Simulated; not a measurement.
# ZrSe3 (P2_1/m): a series of runs

One crystal, ZrSe3, is run at these levels: PBEsol, RPBE, revPBE; tasks: relaxation of cell and atoms.

Everything below comes from runs of the program. Logs are shortened: lines on timing, memory, paths and dates and some standing lists are left out, and cuts for length are marked.

### 1 The structure

Symmetry: P2_1/m, No. 11, monoclinic system. Conventional cell: a = 5.411 Å, b = 3.749 Å, c = 9.444 Å, α = 90.00°, β = 97.48°, γ = 90.00°. Zr (site symmetry m) has 8 Se at 2.72 to 2.87 Å as nearest neighbours. Se (site symmetry m) is surrounded by 1 Se at 2.34 Å. Se (site symmetry m) is surrounded by 1 Se at 2.34 Å. Se (site symmetry m) is surrounded by 4 Zr at 2.72 to 2.87 Å.

### 2 Relaxation of cell and atoms, PBEsol

input.yaml reads:

```yaml
crystal:
  lattice:
    - [5.4109, 0.0, 0.0]
    - [0.0, 3.7488, 0.0]
    - [-1.2294209091, 0.0, 9.3636349901]
  atoms:
    - { symbol: Zr, position: [0.715, 0.75, 0.344] }
    - { symbol: Zr, position: [0.285, 0.25, 0.656] }
    - { symbol: Se, position: [0.112, 0.75, 0.831] }
    - { symbol: Se, position: [0.888, 0.25, 0.169] }
    - { symbol: Se, position: [0.544, 0.75, 0.826] }
    - { symbol: Se, position: [0.456, 0.25, 0.174] }
    - { symbol: Se, position: [0.238, 0.75, 0.446] }
    - { symbol: Se, position: [0.762, 0.25, 0.554] }
hamiltonian:
  xc: pbesol
  pseudopotentials: { kind: paw }
kpoints:
  mp_grid: { grid: [5, 7, 3] }
scf:
  occupations: { method: fermi_dirac, width: 0.05 }
output:
  forces: true
  stress: true
  eigenvalues: true
relax:
  f_tol: 0.01
  max_steps: 40
  cell: { stress_tol: 0.05 }
```

Potentials or basis: built-in PAW.

On the command line:

```bash
$ dft run input.yaml --threads 4 --pin off --max-ram 11264MiB --backend cpu --events-out ev --progress --plain --runs-dir out
```

The log of the run:

```text
Warning: RAYON_NUM_THREADS=4 ignored (pool sized by the plan → 4); use --threads N
Engine: dft, aarch64-unknown-linux-gnu
Pseudopotentials: kind: paw
Pseudopotential: Zr, paw, valence charge 12, recommended cutoff 420 eV (normal), Zr.paw
Pseudopotential: Se, paw, valence charge 16, recommended cutoff 420 eV (normal), Se.paw
Functional definition: PBEsol
  exchange = pbesol_x
  correlation = pbesol_c
Crystal: 8 atoms, lattice volume = 189.936 Å³
Basis set: ecut = 420 eV, 3689 PW (Γ), exchange–correlation on 80×54×128 points (8 copies of the dense FFT grid, shifted against one another)
Bands: 72, of which v1, the nominal top of the filled ones, is band 60 counted from 1 (59 counted from 0)
Symmetry: 4 space group operations
Space group: P21/m (ITA 11), of the structure as read, at distance tolerance 5.7e-5 Å
k-points: 32 of 105
Non-local potential: Zr, projectors of the file, l = 0: 3, l = 1: 2, l = 2: 2, l = 3: 2
Non-local potential: Se, projectors of the file, l = 0: 2, l = 1: 2, l = 2: 3, l = 3: 1
PAW form: soft (Blöchl's): semilocal exchange-correlation on the pseudo side does not see the compensation charge
PAW frozen core: Zr, regenerated for the run's functional, and the local potential with it (the file was generated under x = pbe(κ = 0.804, μ = 0.2195149727645171), c = pbe(β = 0.06672455060314922))
PAW frozen core: Se, regenerated for the run's functional, and the local potential with it (the file was generated under x = pbe(κ = 0.804, μ = 0.2195149727645171), c = pbe(β = 0.06672455060314922))
PAW one-centre angular grid: Zr, 590 points (default); XC on 64 Gauss nodes
PAW one-centre angular grid: Se, 590 points (default); XC on 64 Gauss nodes
Initial density: superposition of atomic densities (neutral atoms: chi_scale 0, normalization atom), corrected by the library's trained network
Initial wavefunctions: pseudopotential atomic-orbital guess
Functional: x = pbesol(κ = 0.804, μ = 0.12345679012345678), c = pbesol(β = 0.046)
SCF iter   1: F=—  HF=-40811.217936 eV  |F-HF|=—  |Δ(HF+E_count)|=         —  Δρ=4.52e-3  dr2=1.06e-1  ethr=1.77e-3  ⟨swp⟩=5.5  Hψ=8223  notcnv=0  defer=40
preconditioner: auto → Resta (q_TF=auto, 2.527 Å⁻¹)  ε∞=5.4  [insulator: Δε(μ)=0.536 eV  Ē_g=8.554 eV  σ=0.050 eV  W_gap=0.99  n_scr=52 (ndim 8)  ℏωp=17.9 eV  f_vac=0.061  D(μ)=0.01/eV (n_scr^D=0)  ε∞_Penn≈5.4]
SCF iter   2: F=—  HF=-40811.205630 eV  |F-HF|=—  |Δ(HF+E_count)|=   1.23e-2  Δρ=2.18e-3  dr2=6.62e-3  ethr=8.84e-5  ⟨swp⟩=2.0  Hψ=2947  notcnv=0  defer=130
SCF iter   3: F=—  HF=-40811.206416 eV  |F-HF|=—  |Δ(HF+E_count)|=   7.86e-4  Δρ=1.14e-3  dr2=1.91e-3  ethr=5.52e-6  ⟨swp⟩=2.0  Hψ=2645  notcnv=0  defer=130
SCF iter   4: F=—  HF=-40811.206937 eV  |F-HF|=—  |Δ(HF+E_count)|=   5.21e-4  Δρ=1.76e-4  dr2=7.53e-5  ethr=1.59e-6  ⟨swp⟩=2.0  Hψ=2814  notcnv=0  defer=130
SCF iter   5: F=—  HF=-40811.206951 eV  |F-HF|=—  |Δ(HF+E_count)|=   1.47e-5  Δρ=5.14e-5  dr2=7.77e-6  ethr=6.27e-8  ⟨swp⟩=2.2  Hψ=4074  notcnv=0  defer=130
SCF iter   6: F=—  HF=-40811.206954 eV  |F-HF|=—  |Δ(HF+E_count)|=   2.63e-6  Δρ=1.90e-5  dr2=9.04e-7  ethr=6.48e-9  ⟨swp⟩=2.0  Hψ=4041  notcnv=0  defer=130
SCF iter   7: F=—  HF=-40811.206954 eV  |F-HF|=—  |Δ(HF+E_count)|=   2.63e-7  Δρ=6.56e-6  dr2=1.22e-7  ethr=7.54e-10  ⟨swp⟩=2.0  Hψ=4038  notcnv=0  defer=130
SCF iter   8: F=-40811.206954 eV  HF=-40811.206954 eV  |F-HF|=1.19e-8  |Δ(HF+E_count)|=   9.00e-8  Δρ=2.39e-6  dr2=1.79e-8  ethr=8.33e-11  ⟨swp⟩=8.8  Hψ=9646  notcnv=0
SCF 1 converged in 8 iterations: F = -40811.206954 eV  dr2 = 1.79e-8
relax step   1: F+E_penalty+E_count = -40811.20695424 eV  Δ(F+E_penalty+E_count) = +0.000e0 eV  max|allowed force component| = 2.698e-1 eV/Å  Δτ_max = 0.0000 Å  P = -0.429 GPa  Ω = 189.936 Å³  (8 SCF iters, dr2 threshold 1.00e-7 eV, accepted)
Crystal: 8 atoms, lattice volume = 184.384 Å³
Basis set: ecut = 420 eV, 3571 PW (Γ), exchange–correlation on 80×54×128 points (8 copies of the dense FFT grid, shifted against one another)
Initial density: handed on by an earlier stage of this run
[... 80 lines left out ...]
SCF converged after 6 iterations
Free energy (F): -40811.234238 eV
Harris-Foulkes:  -40811.234238 eV  (|F-HF|=1.46e-11)
Internal energy: -40811.232819 eV  (E = F + TS)
E sigma→0 (E₀):  -40811.233528 eV
Entropy (-TS):   -0.001418 eV (-0.177 meV/atom)
Fermi energy:    9.922265 eV
--- Per-component energies (eV) ---
  E_band       = -2450.265742
  E_kinetic    = 1380.694251
  E_local      = -16364.565065  (includes V_loc(G=0)·N_el)
  E_nonlocal   = -3394.128919
  E_hartree    = 7878.669331
  E_xc         = -944.433259
  E_vxc        = -973.846674  (∫ρ·V_xc dr)
  E_paw        = -17006.624966  (= ΣΔE_a)
  E_vpaw       = 1144.245255  (= ΣTr[D̂ρ^β])
  E_aug_tail   = -0.003577  (compensation charges beyond the density's cutoff)
  E_ewald      = -12367.222759
  E_core_change = 6.382143  (= ΣΔE_core)
  E_smearing   = -0.001418  (= −TS)
  E_closure    = -0.000000  (closes the sum)
  Σ components = -40811.234238   (vs F -40811.234238, Δ=0.00e0)
--- Forces (eV/Å), atoms counted from 1 ---
  atom   1  Zr    -0.00094663     0.00000000    -0.00004152
  atom   2  Zr     0.00094663     0.00000000     0.00004152
  atom   3  Se    -0.00161747     0.00000000     0.00561595
  atom   4  Se     0.00161747     0.00000000    -0.00561595
  atom   5  Se     0.00168181     0.00000000     0.00349095
  atom   6  Se    -0.00168181     0.00000000    -0.00349095
  atom   7  Se     0.00075633     0.00000000     0.00250378
  atom   8  Se    -0.00075633     0.00000000    -0.00250378
  max |Σ_I F_I| component: 8.67e-19 eV/Å
--- Stress (GPa, compression-positive) ---
       -0.007683       0.000000       0.002323
        0.000000      -0.009952       0.000000
        0.002323       0.000000       0.013922
  P = ⅓ Tr σ = -0.0012 GPa (-0.012 kbar)
--- Band table (eV; the first three rows and the last of 32) ---
  k-point 0: bands = ["-39.2528", "-39.2522", "-38.2452", "-38.2452", "-38.1615", "-38.1615", "-38.1490", "-38.1490", "-38.1455", "-38.1454", "-38.1197", "-38.1197", "-38.1135", "-38.1135", "-37.9481", "-37.9480", "-37.9447", "-37.9447", "-37.9313", "-37.9312", "-37.9282", "-37.9282", "-37.2915", "-37.2900", "-37.2882", "-37.2879", "-37.2781", "-37.2773", "-37.2770", "-37.2750", "-37.2705", "-37.2701", "-17.4211", "-17.3898", "-17.3118", "-17.3050", "-17.2535", "-17.2350", "-5.2329", "-4.9083", "-3.3038", "-2.2261", "-1.4080", "-1.3873", "3.5039", "3.8498", "4.9404", "5.0789", "5.3096", "6.5817", "6.7314", "7.0853", "7.6752", "8.5840", "8.8164", "8.9334", "8.9721", "9.0873", "9.5054", "9.7826", "10.3326", "10.6960", "12.4624", "12.6069", "12.7860", "13.0043", "13.0902", "13.2792", "13.3312", "13.9113", "14.0558", "14.5793"]
  k-point 1: bands = ["-39.2528", "-39.2522", "-38.2452", "-38.2452", "-38.1615", "-38.1615", "-38.1490", "-38.1490", "-38.1455", "-38.1454", "-38.1197", "-38.1197", "-38.1135", "-38.1135", "-37.9481", "-37.9480", "-37.9447", "-37.9447", "-37.9313", "-37.9312", "-37.9282", "-37.9282", "-37.2915", "-37.2900", "-37.2882", "-37.2879", "-37.2781", "-37.2773", "-37.2770", "-37.2750", "-37.2705", "-37.2701", "-17.4211", "-17.3899", "-17.3118", "-17.3050", "-17.2535", "-17.2350", "-5.1651", "-4.9964", "-3.2754", "-2.2264", "-1.4091", "-1.3864", "3.5447", "3.8224", "4.4036", "5.0841", "6.1301", "6.5766", "6.7175", "7.1155", "7.7269", "8.3402", "8.6088", "8.9044", "8.9790", "9.0795", "9.4815", "9.7185", "10.1553", "10.8805", "12.4933", "12.5627", "12.7995", "13.0003", "13.0191", "13.2615", "13.3323", "14.1649", "14.3774", "14.5888"]
  k-point 2: bands = ["-39.2516", "-39.2511", "-38.2452", "-38.2452", "-38.1615", "-38.1615", "-38.1489", "-38.1489", "-38.1456", "-38.1456", "-38.1198", "-38.1197", "-38.1135", "-38.1135", "-37.9479", "-37.9477", "-37.9446", "-37.9446", "-37.9312", "-37.9311", "-37.9281", "-37.9281", "-37.2915", "-37.2901", "-37.2882", "-37.2879", "-37.2780", "-37.2771", "-37.2769", "-37.2751", "-37.2704", "-37.2699", "-17.4121", "-17.3866", "-17.3423", "-17.3392", "-17.2488", "-17.2321", "-5.1346", "-4.8572", "-3.2484", "-2.2164", "-1.3653", "-1.3466", "3.6166", "3.8228", "5.0329", "5.2054", "5.3262", "6.3129", "6.6122", "6.9768", "7.1638", "8.3743", "8.6053", "8.7174", "8.7953", "8.8678", "8.8853", "9.1758", "10.8240", "11.2076", "12.5157", "12.6659", "12.6773", "12.8582", "12.9954", "13.1315", "13.5240", "13.9090", "14.7169", "14.7528"]
  k-point 31: bands = ["-39.2464", "-39.2464", "-38.2389", "-38.2389", "-38.1671", "-38.1671", "-38.1470", "-38.1470", "-38.1449", "-38.1449", "-38.1212", "-38.1212", "-38.1155", "-38.1155", "-37.9470", "-37.9469", "-37.9442", "-37.9442", "-37.9306", "-37.9306", "-37.9277", "-37.9277", "-37.2915", "-37.2914", "-37.2879", "-37.2878", "-37.2772", "-37.2768", "-37.2762", "-37.2759", "-37.2697", "-37.2696", "-17.4764", "-17.4757", "-17.3683", "-17.3657", "-17.2305", "-17.2292", "-4.3899", "-4.3533", "-2.5455", "-2.4275", "-2.1665", "-2.1402", "4.5550", "4.7281", "5.5715", "5.5790", "6.1776", "6.2432", "6.4819", "6.6063", "6.6701", "6.8450", "7.6058", "7.7161", "7.7993", "8.0300", "8.3278", "8.4198", "10.3757", "10.5360", "12.0472", "12.2674", "12.4613", "12.5278", "12.8684", "13.1358", "13.7263", "13.7644", "14.4456", "14.5899"]
--- Relaxed structure (6 steps of the walk, 4 accepted, 1 SCFs on fresh bases) ---
  F+E_penalty+E_count = -40811.23423755 eV   max|allowed force component| = 5.616e-3 eV/Å   (the final SCF, on the basis selected at the relaxed cell)
  cell:  # Å, volume = 187.5439 Å³
    - [5.333816607143063, -1.2314170348021963e-19, 0.0011091618598145791]
    - [-8.53154961294142e-20, 3.724986692381563, -7.196635317832646e-19]
    - [-1.2099872249212251, -1.7695737229227958e-18, 9.4390540256463]
  atoms:
    - { symbol: Zr, position: [0.7145641720315189, 0.7499999999999999, 0.3433674257706177] }
    - { symbol: Zr, position: [0.28543582796848094, 0.24999999999999997, 0.656632574229382] }
    - { symbol: Se, position: [0.10498456595895238, 0.7499999999999999, 0.8290396030730933] }
    - { symbol: Se, position: [0.8950154340410474, 0.24999999999999997, 0.1709603969269064] }
    - { symbol: Se, position: [0.5495822666154471, 0.7499999999999999, 0.8240024815507832] }
    - { symbol: Se, position: [0.45041773338455293, 0.24999999999999997, 0.17599751844921652] }
    - { symbol: Se, position: [0.2373207956404784, 0.7499999999999999, 0.44562591242946836] }
    - { symbol: Se, position: [0.7626792043595214, 0.24999999999999997, 0.5543740875705313] }
```

It took 59 s on 4 threads of Arm Neoverse V1, shared host; peak memory 0.82 GiB.

What came out:

```yaml
Free_energy: -40811.2342 eV
Relaxed_volume: 23.44 Å³/atom
Relaxed_cell: a = 5.334 Å, b = 3.725 Å, c = 9.516 Å, α = 90.00°, β = 97.29°, γ = 90.00°
Space_group_after_relaxing_to_0.05_Å: P2_1/m (No. 11)
Energy_gained_by_relaxing: 3.4 meV/atom
Ionic_steps: 5
Pressure_after_relaxing: 0.0 GPa
Largest_force_after_relaxing: 0.006 eV/Å
Band_gap_on_the_k_mesh: 0.31 eV, indirect (least direct gap 0.44 eV)
```

Forces on the atoms (eV/Å):
```
Zr  -0.001  0.000  0.000
Zr   0.001  0.000  0.000
Se  -0.002  0.000  0.006
Se   0.002  0.000 -0.006
Se   0.002  0.000  0.003
Se  -0.002  0.000 -0.003
Se   0.001  0.000  0.003
Se  -0.001  0.000 -0.003
```

The path:
```tsv
step	energy change (eV)	largest force (eV/Å)	volume (Å³)
1	0.0000	0.2733	189.94
2	-0.0245	0.0793	187.46
3	-0.0272	0.0285	187.51
4	-0.0276	0.0058	187.54
5	-0.0273	0.0058	187.54
```

Final structure:
```xyz
8
Lattice="5.3338 0.0000 0.0011 0.0000 3.7250 0.0000 -1.2100 0.0000 9.4391" Properties=species:S:1:pos:R:3 pbc="T T T"
Zr    3.3959    2.7937    3.2419
Zr    0.7279    0.9312    6.1983
Se   -0.4432    2.7937    7.8255
Se    4.5670    0.9312    1.6147
Se    1.9343    2.7937    7.7784
Se    2.1895    0.9312    1.6617
Se    0.7266    2.7937    4.2066
Se    3.3972    0.9312    5.2336
```

Levels at points of the mesh, in eV from the valence-band top:
```
           k point  band 57  band 58  band 59  band 60  band 61  band 62  band 63  band 64
(0.00, 0.00, 0.00)    -0.81    -0.70    -0.28     0.00     0.55     0.91     2.68     2.82
```

Caveat: odd divisions of the mesh miss points on the zone boundary, where band edges often lie, so the gap on the mesh can be too wide; the plane-wave basis is chosen anew once the cell has moved, so the energies of steps on either side of that aren't comparable; this functional lacks dispersion, which binds the layers, so the pressure and a relaxed spacing across them are unreliable; the PAW data sets come from PBE, with cores solved anew for the run's functional, which leaves a small shift of forces and pressure. A k mesh can miss the band edges.

(Continued in part 2 of 2.)
